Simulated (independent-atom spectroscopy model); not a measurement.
Simulated characterisation of ZnSiCu₂Se₄

Density 5.103 g/cm³ (from a DFT-relaxed cell); formula mass 536 g/mol; mass fractions Zn 12.2 %, Si 5.2 %, Cu 23.7 %, Se 58.9 %.

**Electron mean free paths.** Computed with TPP-2M (inelastic) and free-atom Dirac partial waves (elastic, transport); the effective attenuation length for overlayers is L = λ(1 − 0.738 ω) with albedo ω = λ/(λ + λ_tr). The TPP-2M gap parameter is set to 0, which shortens the paths if the solid is an insulator. Both formulas are extrapolated above 2 keV.

TPP-2M valence count per formula unit: 62; free-electron plasmon energy 22.1 eV.

```csv
energy (eV),inelastic λ (nm),elastic (nm),transport (nm),albedo,attenuation length (nm)
100,0.501,0.485,1.26,0.285,0.396
348,0.924,0.765,2.13,0.302,0.718
700,1.50,1.09,4.28,0.259,1.21
1000,1.95,1.33,6.60,0.228,1.62
1200,2.25,1.47,8.38,0.211,1.90
2000,3.35,1.98,16.7,0.167,2.94
2270,3.71,2.13,20.1,0.156,3.29
3000,4.65,2.53,30.0,0.134,4.19
```

**Photoelectron survey.** Peak areas are calculated for a homogeneous solid (computed cross sections, dipole angular factors, TPP-2M paths, tabulated binding energies of the elements, no chemical shifts). The TPP-2M gap parameter is set to 0, which shortens the paths if the solid is an insulator. Listed are full shells bound by more than 14 eV, with kinetic energy above 150 eV and area above 1 % of the strongest (a doublet is listed only if both partners pass the cuts on binding and kinetic energy, and then whole if its stronger partner passes 1 %); Auger lines and the 2s levels of N, O and F are left out, and shallow levels are bands in real solids.

Conditions: photon energy 1253.6 eV, 45° between source and analyser.

Peaks as binding energy (eV) (assignment, relative intensity): 54.6 (Se 3d5/2, 48.3), 55.5 (Se 3d3/2, 33.0), 75.1 (Cu 3p3/2, 23.2), 77.3 (Cu 3p1/2, 12.0), 88.6 (Zn 3p3/2, 13.0), 91.4 (Zn 3p1/2, 6.7), 99.2 (Si 2p3/2, 4.6), 99.8 (Si 2p1/2, 2.4), 122.5 (Cu 3s, 11.3), 139.8 (Zn 3s, 6.1), 149.7 (Si 2s, 5.9), 160.7 (Se 3p3/2, 76.7), 166.5 (Se 3p1/2, 39.5), 229.6 (Se 3s, 30.8), 932.7 (Cu 2p3/2, 100.0), 952.3 (Cu 2p1/2, 49.5), 1021.8 (Zn 2p3/2, 47.3), 1044.9 (Zn 2p1/2, 23.0), 1096.7 (Cu 2s, 17.2).

**X-ray fluorescence.** Simulated primary fluorescence of a thick homogeneous sample (Sherman equation, xraylib cascade cross sections); no secondary enhancement or detector response. Only a fixed set of main lines is modelled (Kα, Kβ; from Sc Lℓ, Lη, Lα, Lβ1-4,6,15, Lγ1-3; from Gd Mα and Mβ, which are rough), and Siegbahn partners within 80 eV are merged at their weighted mean. Lines under 1 keV or 0.3 % are left out.

Conditions: 59.54 keV photons, incidence 45°, take-off 45° from the surface.

```
energy (keV)  assignment  relative intensity  depth (μm)
       8.041    Cu Kα1,2                23.2          19
       8.631    Zn Kα1,2                17.2          23
       8.905    Cu Kβ1,3                 4.1          25
       9.572    Zn Kβ1,3                 1.5          15
      11.208    Se Kα1,2               100.0          17
      12.494    Se Kβ1,3                19.8          22
      12.652      Se Kβ2                 1.1          23
```

The depth is the 1/e sampling depth of each line in this geometry.

**X-ray optical constants.** Computed refractive index n = 1 − δ + iβ (Henke tables, independent atoms, no near-edge structure). The attenuation length counts photoabsorption alone, and no critical angle is given where β exceeds 0.3 δ.

| hν (eV) | δ | β | attenuation length (μm) | critical angle (°) |
| --- | --- | --- | --- | --- |
| 2293.2 | 1.742e-04 | 4.402e-05 | 0.977 | 1.07 |
| 2590 | 1.390e-04 | 2.849e-05 | 1.34 | 0.955 |
| 4510.8 | 4.609e-05 | 3.728e-06 | 5.87 | 0.550 |
| 4860 | 3.959e-05 | 2.825e-06 | 7.19 | 0.510 |
| 5490 | 3.086e-05 | 1.792e-06 | 10.0 | 0.450 |
| 6930.3 | 1.912e-05 | 7.476e-07 | 19.0 | 0.354 |
| 9251.7 | 1.039e-05 | 5.473e-07 | 19.5 | 0.261 |
| 17479.3 | 3.087e-06 | 1.720e-07 | 32.8 | 0.142 |

The total electron density is 1.36 per Å³.
